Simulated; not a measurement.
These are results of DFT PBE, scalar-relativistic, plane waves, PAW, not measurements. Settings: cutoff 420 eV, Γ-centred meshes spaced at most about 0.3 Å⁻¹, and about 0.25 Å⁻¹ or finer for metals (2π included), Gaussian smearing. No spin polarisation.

These are static total energies at zero pressure.

Task: Which of these relaxed structures of ZrS₂ is the lowest in energy?
A.

```
CELL_PARAMETERS angstrom
3.57577 0.00000 0.00000
-1.78789 3.09671 0.00000
0.00000 0.00000 9.63938
ATOMIC_POSITIONS crystal
Zr 0.00000 0.00000 0.00000
S 0.33333 0.66667 0.16303
S 0.33333 0.66667 0.83697
```

B.

```
CELL_PARAMETERS angstrom
3.68555 0.00000 0.00000
-1.84278 3.19178 0.00000
0.00000 0.00000 6.75738
ATOMIC_POSITIONS crystal
Zr 0.00000 0.00000 0.00000
S 0.66667 0.33333 0.78570
S 0.33333 0.66667 0.21430
```

C.

```
CELL_PARAMETERS angstrom
-2.96387 2.96387 3.10187
2.96387 -2.96387 3.10187
2.96387 2.96387 -3.10187
ATOMIC_POSITIONS crystal
Zr 0.25000 0.25000 0.00000
Zr 0.75000 0.75000 0.00000
S 0.83324 0.66676 0.50000
S 0.33324 0.83324 0.16647
S 0.16676 0.33324 0.50000
S 0.66676 0.16676 0.83353
```

Result: B. The next of these, A, lies 191 meV/atom higher. Forms: B cadmium iodide type, P-3m1; A P-6m2; C I4/mcm. Counting S atoms around Zr (those within 1.25 times the shortest such distance or 1.15 times the sum of covalent radii): B has Zr 6; A has Zr 6; C has Zr 8. Origin: A and C, invented; B, reached from a Materials Project cell.

No dispersion correction is applied, so the spacing and binding between layers, chains or molecules are poorly described (P-3m1, P-6m2), and this can change margins and order among such cells. Cells relaxed within their symmetry can be saddle points. Some candidate types were left out of the draw beforehand, so a known form may be missing.
